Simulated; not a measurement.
**BiRh: experiment and calculation**

**The experiment to reproduce.**

From “The Binary Bi-Rh Phase Diagram: Stable and Metastable Phases”, 2017, pmc:6956871, for a powder of BiRh at 300 K: lattice constant a 4.087 ± 0.006 Å; lattice constant c 5.669 ± 0.008 Å.

The results are compared with them further down.

All numbers below come from DFT PBE, scalar-relativistic, plane waves, PAW.

Cutoff 420 eV; k points 12×12×8 on the computed 4-atom cell (Γ-centred); Gaussian smearing, width 0.10 eV; no spin polarisation.

Relaxed structure, symmetry kept:

```
Bi Rh
1.0
     4.17484    0.00000    0.00000
    -2.08742    3.61552    0.00000
     0.00000    0.00000    5.72334
Bi Rh
2 2
Direct
  0.33333 0.66667 0.25000
  0.66667 0.33333 0.75000
  0.00000 0.00000 0.00000
  0.00000 0.00000 0.50000
```

```
Space group                                                       : P6_3/mmc (No. 194)
Volume per atom                                                   : 21.60 Å³
Formation energy from the elements' standard states (uncorrected) : -0.152 eV/atom
Kohn–Sham band gap                                                : none (metal)
Density of states at the Fermi level                              : 2.98 states/eV per cell
Löwdin character within 0.5 eV of the Fermi level                 : Rh 4d 55 %, Bi 6p 33 %
Bader charges (e)                                                 : Bi (2 in the cell) 0.48, Rh (2 in the cell) -0.48
```

Spin-orbit coupling is left out, which matters for the bands of heavy elements.

Measured lattice constant a of BiRh: 4.087 Å (300 K; powder; the paper above). This calculation gives 4.175 Å (+2.1 %). Against the measured lattice constant c of BiRh, 5.669 Å (300 K; powder; the paper above), the calculated 5.723 Å is off by +1.0 %. The calculation is for 0 K without zero-point motion.

Run times: 3 timed runs behind this took 2.7 to 92 s of wall time each, on 1 to 4 threads (processor not recorded). For example: PBE single point, 92 s on one thread. The program was a development build.
